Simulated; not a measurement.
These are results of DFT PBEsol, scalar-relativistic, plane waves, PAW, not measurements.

Structure of Cu₃Sn:

```xyz
4
Lattice="0.0000 3.0260 3.0260 3.0260 0.0000 3.0260 3.0260 3.0260 0.0000" Properties=species:S:1:pos:R:3 pbc="T T T"
Cu    3.0260    3.0260    3.0260
Cu    4.5391    4.5391    4.5391
Cu    1.5130    1.5130    1.5130
Sn    0.0000    0.0000    0.0000
```

Plane waves to 420 eV, a k mesh through Γ of 12×12×12 on the computed 4-atom cell and Gaussian smearing (0.10 eV); no spin polarisation.

Levels along Γ–X–U | K–Γ–L–W–X, in eV from the Fermi level, sorted by energy at each point. Points in fractions of the primitive reciprocal vectors: Γ (0.000 0.000 0.000), X (0.500 0.000 0.500), U (0.625 0.250 0.625), K (0.375 0.375 0.750), L (0.500 0.500 0.500), W (0.500 0.250 0.750).
```tsv
point	k (1/Å, with 2π)	band 32	band 33	band 34	band 35	band 36	band 37	band 38
Γ	0.000	-2.68	-2.68	1.65	2.29	2.29	2.29	3.38
-	0.148	-2.69	-2.68	1.11	1.67	1.67	2.83	2.92
-	0.297	-2.74	-2.68	0.46	0.74	0.74	2.24	2.61
-	0.445	-2.78	-2.68	-0.27	-0.16	-0.16	1.53	1.81
-	0.593	-2.80	-2.68	-1.20	-0.98	-0.98	0.92	1.54
-	0.742	-2.84	-2.69	-2.01	-1.69	-1.69	0.65	1.37
-	0.890	-2.88	-2.68	-2.46	-2.26	-2.26	0.54	1.28
X	1.038	-2.89	-2.64	-2.62	-2.56	-2.56	0.50	1.26
-	1.091	-2.87	-2.64	-2.62	-2.56	-2.56	0.55	1.30
-	1.143	-2.73	-2.64	-2.62	-2.56	-2.56	0.65	1.46
-	1.196	-2.64	-2.63	-2.56	-2.56	-2.55	0.74	1.75
-	1.248	-2.65	-2.64	-2.57	-2.53	-2.37	0.81	2.18
-	1.300	-2.66	-2.63	-2.57	-2.51	-2.16	0.86	2.70
-	1.353	-2.68	-2.62	-2.57	-2.48	-1.94	0.91	3.29
U	1.405	-2.70	-2.60	-2.57	-2.44	-1.71	0.95	3.94
K	1.405	-2.70	-2.60	-2.57	-2.44	-1.71	0.95	3.94
-	1.562	-2.77	-2.58	-2.44	-2.25	-0.94	1.12	5.96
-	1.720	-2.81	-2.60	-2.07	-1.92	-0.08	1.38	5.04
-	1.877	-2.76	-2.62	-1.56	-1.42	0.83	1.77	4.21
-	2.034	-2.72	-2.67	-0.92	-0.67	1.67	2.26	3.66
-	2.192	-2.72	-2.70	-0.10	0.33	2.19	2.53	3.60
-	2.349	-2.69	-2.68	0.89	1.51	2.30	2.42	3.35
Γ	2.506	-2.68	-2.68	1.65	2.29	2.29	2.29	3.38
-	2.635	-2.69	-2.69	1.02	2.11	2.11	2.21	3.50
-	2.763	-2.70	-2.70	-0.01	1.79	1.79	1.98	3.73
-	2.892	-2.70	-2.70	-0.92	1.53	1.53	1.78	3.47
-	3.020	-2.70	-2.70	-1.60	1.36	1.36	1.63	3.05
-	3.149	-2.69	-2.69	-2.10	1.28	1.28	1.53	2.64
-	3.277	-2.69	-2.69	-2.40	1.28	1.28	1.47	2.34
L	3.405	-2.69	-2.69	-2.51	1.30	1.30	1.45	2.23
-	3.510	-2.70	-2.69	-2.51	0.50	0.82	1.82	2.35
-	3.615	-2.73	-2.69	-2.53	-0.33	0.00	2.03	2.52
-	3.720	-2.76	-2.69	-2.54	-1.05	-0.81	2.30	2.73
-	3.825	-2.77	-2.68	-2.55	-1.63	-1.50	2.66	3.01
-	3.930	-2.75	-2.68	-2.55	-2.08	-2.03	3.08	3.36
-	4.035	-2.75	-2.68	-2.55	-2.40	-2.37	3.55	3.76
W	4.140	-2.74	-2.68	-2.54	-2.54	-2.51	3.87	4.07
-	4.214	-2.75	-2.67	-2.54	-2.54	-2.51	3.18	3.83
-	4.288	-2.71	-2.66	-2.55	-2.54	-2.52	2.46	3.13
-	4.362	-2.68	-2.65	-2.58	-2.55	-2.53	1.83	2.51
-	4.436	-2.65	-2.64	-2.64	-2.56	-2.54	1.28	2.00
-	4.510	-2.73	-2.64	-2.63	-2.56	-2.55	0.87	1.60
-	4.585	-2.84	-2.64	-2.62	-2.56	-2.56	0.60	1.34
X	4.659	-2.89	-2.64	-2.62	-2.56	-2.56	0.50	1.26
```

Cost: 1 run of about 1.1 core-minutes, on Arm Neoverse V2 (shared hosts).